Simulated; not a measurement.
Runs of the program on Bi. The structure is cubic, space group Im-3m (No. 229). Conventional cell: a = 3.963 Å, b = 3.963 Å, c = 3.963 Å, α = 90.00°, β = 90.00°, γ = 90.00°. Bi (site symmetry m-3m) has 8 Bi at 3.43 Å as nearest neighbours. This isn't the form of Bi at room conditions, which is rhombohedral.

```tsv
task	level	cell	k mesh	cutoff (eV)	phonon path	pressure (GPa)	relaxed volume (Å³/atom)
relaxation of cell and atoms	RPBE+D3(BJ)	relaxed	9 × 9 × 9	-	-	0.0	22.52
relaxation of cell and atoms	RPBE+D4	relaxed	9 × 9 × 9	-	-	0.0	(a)
elastic constants	LDA	as given	7 × 7 × 7	173	-	-2.3	-
band structure	revPBE	as given	9 × 9 × 9	159	-	(b)	-
band structure	BLYP	as given	9 × 9 × 9	160	-	5.0	-
relaxation of cell and atoms	BLYP	relaxed	9 × 9 × 9	-	-	0.0	34.26
```

Alike in all rows: potentials or basis all-electron LAPW, scalar-relativistic; no spin polarisation; smearing fermi-dirac 0.05 eV; basis error allowed 0.001 eV/atom.

Question: Estimate the missing entries.

Answer: (a) 29.94; (b) 1.9.

Caveats: the volume moved by over 15 % (some runs); the k mesh is thin for a metal, which can move the energy by tens of meV per atom (some runs); a metal's response needs a denser mesh (some runs); the elastic tensor has a negative eigenvalue, so either the cell is unstable as it stands or the mesh is too thin (some runs).

Runs at the PBE level aren't shown here.

Wall time of the runs: revPBE band structure, 11 s; BLYP band structure, 11 s; RPBE+D4 cell relaxation, 22 s; BLYP cell relaxation, 23 s; RPBE+D3(BJ) cell relaxation, 26 s; LDA elastic-constant run, 37 s. They ran on one thread of Intel Xeon at 2.5 GHz (Skylake/Cascade Lake). The times give a sense of scale, and aren't a controlled comparison. The hosts were shared with other jobs. The program was a development build.
